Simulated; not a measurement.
# HgS (Fm-3m) in the unnamed code: single point with LDA

Aim: the single point of HgS with LDA.

All numbers are computed with the unnamed code; they aren't measurements. Logs are shortened: lines on timing, memory, paths and dates and some standing lists are left out, and cuts for length are marked.

### Step 1. The undisturbed crystal

It takes space group Fm-3m (No. 225, cubic). The conventional cell has a = 5.582 Å, b = 5.582 Å, c = 5.582 Å, α = 90.00°, β = 90.00°, γ = 90.00°. Hg (site symmetry m-3m) is surrounded by 6 S at 2.79 Å. S (site symmetry m-3m) has 6 Hg at 2.79 Å as nearest neighbours.

Measurements of this composition are mostly on another form, of space group No. 152.

### Step 2. Single point, LDA (the cell as VASP's run set it)

Contents of input.yaml:

```yaml
crystal:
  lattice:
    - [3.94673771, 0.0, 0.0]
    - [1.973368855, 3.4179751189, 0.0]
    - [1.973368855, 1.1393250396, 3.222497846]
  atoms:
    - { symbol: Hg, position: [0.0, 0.0, 0.0] }
    - { symbol: S, position: [0.5, 0.5, 0.5] }
kpoints:
  mp_grid: { grid: [8, 8, 8] }
scf:
  occupations: { method: gaussian, width: 0.02 }
hamiltonian:
  xc: lda
  pseudopotentials: { kind: all_electron, lapw: { basis_error: 0.001 } }
output:
  forces: true
  stress: true
  eigenvalues: true
```

Potentials or basis: all-electron LAPW, scalar-relativistic.

On the command line:

```sh
dft run input.yaml --threads 1 --pin off --max-ram 3072MiB --backend cpu --events-out ev --progress --plain --runs-dir out
```

Standard output:

```text
Warning: RAYON_NUM_THREADS=1 ignored (pool sized by the plan → 1); use --threads N
LAPW: plane waves up to 7.292 Å⁻¹, error target 1.0e-3 eV per atom; small_component_spin mean_spin; S in spheres of 1.216 Å, 14 of its electrons in bands, Dirac shells []; Hg in spheres of 1.574 Å, 34 of its electrons in bands, Dirac shells [] (how accurate: hamiltonian.pseudopotentials.lapw.basis_error, Limitations)
Engine: dft, x86_64-unknown-linux-gnu
Pseudopotentials: kind: all_electron
Pseudopotential: Hg, LAPW, valence charge 34, lapw/all_electron/scalar/gaussian/Hg, Koelling and Harmon's equation, gaussian nucleus
Pseudopotential: S, LAPW, valence charge 14, lapw/all_electron/scalar/gaussian/S, Koelling and Harmon's equation, gaussian nucleus
Functional definition: SPW92
  exchange = slater_x
  correlation = pw_c
Crystal: 2 atoms, lattice volume = 43.471 Å³
Basis set: ecut = 202.5954982543513 eV, 283 PW (Γ), exchange–correlation at level 2
Bands: 29, of which v1, the nominal top of the filled ones, is band 24 counted from 1 (23 counted from 0)
Symmetry: 48 space group operations
Space group: Fm-3m (ITA 225), of the structure as read, at distance tolerance 3.5e-5 Å
k-points: 29 of 512
Non-local potential: Hg, projectors of the file, none
Non-local potential: S, projectors of the file, none
Initial density: superposition of atomic densities (chi_scale 0.1, normalization cell, long waves kept (reshape's long-wave potential 0.00 eV rms))
Initial wavefunctions: plane waves of lowest kinetic energy (no species holds an atomic orbital)
Functional: x = slater, c = lda
iter 1 solved again at ethr=1.68e-3 eV; its pass at ethr=1.00e-1 eV (dr2=8.07e-1 eV) is discarded
SCF iter   1: F=—  HF=-544369.721297 eV  |F-HF|=—  |Δ(HF+E_count)|=         —  Δρ=3.05e-2  dr2=8.08e-1  ethr=1.68e-3  ⟨swp⟩=2.0  Hψ=5272  notcnv=0
preconditioner: auto → none  [insulator: Δε(μ)=0.072 eV  Ē_g=11.670 eV  σ=0.020 eV  W_gap=0.83  n_scr=14 (ndim 8)  ℏωp=23.9 eV  f_vac=0.076  D(μ)=0.83/eV (n_scr^D=0)  ε∞_Penn≈5.2]
iter 2 solved again at ethr=1.30e-4 eV; its pass at ethr=1.68e-3 eV (dr2=6.23e-2 eV) is discarded
SCF iter   2: F=—  HF=-544369.395428 eV  |F-HF|=—  |Δ(HF+E_count)|=   3.26e-1  Δρ=1.01e-2  dr2=6.23e-2  ethr=1.30e-4  ⟨swp⟩=2.0  Hψ=4461  notcnv=0
preconditioner: auto → LDOS  [insulator: Δε(μ)=0.043 eV  Ē_g=12.309 eV  σ=0.020 eV  W_gap=0.85  n_scr=14 (ndim 8)  ℏωp=23.9 eV  f_vac=0.082  D(μ)=1.78/eV (n_scr^D=14)  ε∞_Penn≈4.8  β→1.0]
SCF iter   3: F=—  HF=-544369.302627 eV  |F-HF|=—  |Δ(HF+E_count)|=   9.28e-2  Δρ=2.59e-3  dr2=1.43e-3  ethr=1.30e-4  ⟨swp⟩=2.9  Hψ=2633  notcnv=0
SCF iter   4: F=—  HF=-544369.300693 eV  |F-HF|=—  |Δ(HF+E_count)|=   1.93e-3  Δρ=9.80e-4  dr2=1.87e-4  ethr=2.97e-6  ⟨swp⟩=2.0  Hψ=2468  notcnv=0
SCF iter   5: F=—  HF=-544369.300060 eV  |F-HF|=—  |Δ(HF+E_count)|=   6.33e-4  Δρ=3.25e-4  dr2=1.87e-5  ethr=3.90e-7  ⟨swp⟩=2.0  Hψ=2438  notcnv=0
SCF iter   6: F=—  HF=-544369.300076 eV  |F-HF|=—  |Δ(HF+E_count)|=   1.62e-5  Δρ=5.25e-5  dr2=4.76e-7  ethr=3.90e-8  ⟨swp⟩=2.0  Hψ=2438  notcnv=0
SCF iter   7: F=-544369.300077 eV  HF=-544369.300077 eV  |F-HF|=3.49e-9  |Δ(HF+E_count)|=   6.39e-7  Δρ=3.75e-6  dr2=5.27e-9  ethr=9.92e-10  ⟨swp⟩=2.3  Hψ=2453  notcnv=0
SCF 1 converged in 7 iterations: F = -544369.300077 eV  dr2 = 5.27e-9
SCF converged after 7 iterations
Free energy (F): -544369.300077 eV
Harris-Foulkes:  -544369.300077 eV  (|F-HF|=3.49e-9)
Internal energy: -544369.299860 eV  (E = F + TS)
E sigma→0 (E₀):  -544369.299968 eV
Entropy (-TS):   -0.000217 eV (-0.108 meV/atom)
Fermi energy:    12.045881 eV
--- Per-component energies (eV) ---
  E_band       = -2728.104827
  E_kinetic    = 621087.272416
  E_xc         = -10505.535409
  E_electrostatic = -1154951.036867  (all electrons and nuclei)
  E_smearing   = -0.000217  (= −TS)
  E_closure    = 0.000000  (closes the sum)
  E_atoms      = -544363.586948  (free atoms, spherical and without spin; not in F)
  Σ components = -544369.300077   (vs F -544369.300077, Δ=0.00e0)
  Basis errors (estimates in eV, not in F): energy 3.3e-4 per atom: plane waves 3.2e-4 (1.8e-4 summed), levels above the bands 0.0e0, relativity 8.3e-9, radial functions 1.2e-5, core shells 2.0e-7; eigenvalues (radial functions only) 7.6e-6; not estimated: angular momenta, meshes, grids; target (lapw.basis_error) 1.0e-3; muffin-tin radii S 1.216 Å, Hg 1.574 Å
--- Forces (eV/Å), atoms counted from 1 ---
  atom   1  Hg     0.00000000     0.00000000    -0.00000000
  atom   2  S      0.00000000     0.00000000     0.00000000
  max |Σ_I F_I| component: 3.02e-30 eV/Å
--- Stress (GPa, compression-positive) ---
       -7.181366      -0.000000       0.000000
       -0.000000      -7.181366      -0.000000
        0.000000      -0.000000      -7.181366
  P = ⅓ Tr σ = -7.1814 GPa (-71.814 kbar)
--- Band table (eV; the first three rows and the last of 29) ---
  k-point 0: bands = ["-192.3189", "-138.0297", "-138.0297", "-138.0297", "-102.2135", "-80.2423", "-80.2399", "-80.2399", "-80.2399", "-80.2381", "-80.2381", "-80.2381", "-50.5349", "-50.5349", "-50.5349", "-1.0826", "5.8749", "5.8749", "5.8763", "5.8763", "5.8763", "10.8205", "10.8205", "10.8205", "10.9881", "21.5258", "21.5258", "21.5258", "22.5781"]
  k-point 1: bands = ["-192.3189", "-138.0297", "-138.0297", "-138.0297", "-102.2135", "-80.2423", "-80.2399", "-80.2399", "-80.2399", "-80.2381", "-80.2381", "-80.2381", "-50.5352", "-50.5350", "-50.5350", "-0.9480", "5.7792", "5.7792", "5.8362", "5.9223", "5.9223", "9.2711", "11.0086", "11.0086", "12.5993", "19.8298", "20.8157", "20.8157", "22.2978"]
  k-point 2: bands = ["-192.3189", "-138.0297", "-138.0297", "-138.0297", "-102.2135", "-80.2423", "-80.2399", "-80.2399", "-80.2399", "-80.2381", "-80.2381", "-80.2381", "-50.5358", "-50.5351", "-50.5351", "-0.5860", "5.5678", "5.5678", "5.6438", "6.0368", "6.0368", "7.9824", "11.4679", "11.4679", "14.0743", "17.9633", "19.2131", "19.2131", "22.3214"]
  k-point 28: bands = ["-192.3189", "-138.0297", "-138.0297", "-138.0297", "-102.2135", "-80.2423", "-80.2399", "-80.2399", "-80.2399", "-80.2381", "-80.2381", "-80.2381", "-50.5361", "-50.5361", "-50.5357", "0.0161", "5.4964", "5.8094", "5.8094", "6.3146", "6.6984", "8.3643", "8.7997", "8.7997", "14.1312", "18.1870", "19.2586", "19.2586", "24.2846"]
```

Run time: 3.2 s. Hardware: 1 thread of AMD EPYC 9R45 (Zen 5), shared host; peak memory 0.32 GiB.

What came out:

```
Free energy            : -544369.3001 eV
Pressure               : -7.2 GPa
Band gap on the k mesh : none (metal or under the smearing width)
```

Spin-orbit coupling is left out, which matters for the levels of Hg.
